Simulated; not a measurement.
# ¹⁷O NMR of the central transition in Ti2O3

Cell: a computed structure from the Materials Project (it need not be an observed phase), atoms as given.

```cif
data_Ti2O3
_symmetry_space_group_name_H-M 'Pnma'
_symmetry_Int_Tables_number 62
_cell_length_a 7.8289
_cell_length_b 2.8380
_cell_length_c 8.1451
_cell_angle_alpha 90.000
_cell_angle_beta 90.000
_cell_angle_gamma 90.000
loop_
_atom_site_label
_atom_site_type_symbol
_atom_site_symmetry_multiplicity
_atom_site_Wyckoff_symbol
_atom_site_fract_x
_atom_site_fract_y
_atom_site_fract_z
Ti1 Ti 4 c 0.0307 0.2500 0.6841
Ti5 Ti 4 c 0.1964 0.2500 0.0191
O9 O 4 c 0.9422 0.2500 0.1245
O13 O 4 c 0.1212 0.2500 0.4472
O17 O 4 c 0.7931 0.2500 0.8095
```

One atom of each set is listed.

All values are calculated (DFT, PBE, plane waves and PAW (field gradients read without the response of the frozen cores, which leaves them typically 4 to 6 % off), scalar-relativistic, collinear spin, 420 eV cutoff, Γ-centred 3×7×3 k-points, Fermi–Dirac smearing 0.02 eV), not measured. Start moments as typed (μB): 1 on each Ti, none on the rest.

¹⁷O has I = 5/2 and Q = -25.58 mb (Pyykkö 2018); at 16.4 T its Larmor frequency is ν₀ = 94.7 MHz. Only the quadrupole interaction is simulated: positions count from each site's isotropic chemical shift, and J coupling is left out, as are shift anisotropy and dipolar coupling, which fast spinning averages.

Problem. Give C_Q, η, the quadrupolar product P_Q = |C_Q|(1 + η²/3)^½, the second-order isotropic shift and the breadth of the pattern (fast magic-angle spinning) for each O site.

Solution. 

```json
{"site": "O9", "first shell": "5 Ti at 2.12–2.17 Å", "C_Q (MHz)": "1.97", "η": "0.51", "P_Q (MHz)": "2.06", "δ_QIS (ppm)": "-2.83", "breadth (kHz)": "0.621"}
{"site": "O13", "first shell": "5 Ti at 2.06–2.14 Å", "C_Q (MHz)": "2.48", "η": "0.03", "P_Q (MHz)": "2.48", "δ_QIS (ppm)": "-4.11", "breadth (kHz)": "0.842"}
{"site": "O17", "first shell": "4 Ti at 1.99–2.12 Å; also 1 Ti at 2.78 Å", "C_Q (MHz)": "-0.799", "η": "0.00", "P_Q (MHz)": "0.799", "δ_QIS (ppm)": "-0.427", "breadth (kHz)": "0.0867"}
```

δ_QIS = −(ν_Q²/30ν₀²)[I(I+1) − 3/4](1 + η²/3) × 10⁶ ppm with ν_Q = 3|C_Q|/[2I(2I−1)]; it falls as 1/B₀² in ppm, and the breadth as 1/B₀ in kHz.

With a gap of 0.3 eV on this mesh, the gradients can still move by some per cent as the k-mesh gets denser. The start moments die out, and the run ends without spin.

The run behind this (20 atoms in its input) took 85 s on one thread of Intel Xeon Platinum 8259CL (Skylake/Cascade Lake), with a peak memory of 0.89 GiB. Command: `dft run input.yaml --threads 1 --pin off --max-ram 3072MiB --backend cpu --events-out ev --progress --plain --runs-dir out`. The host was shared, and the program was a development build.
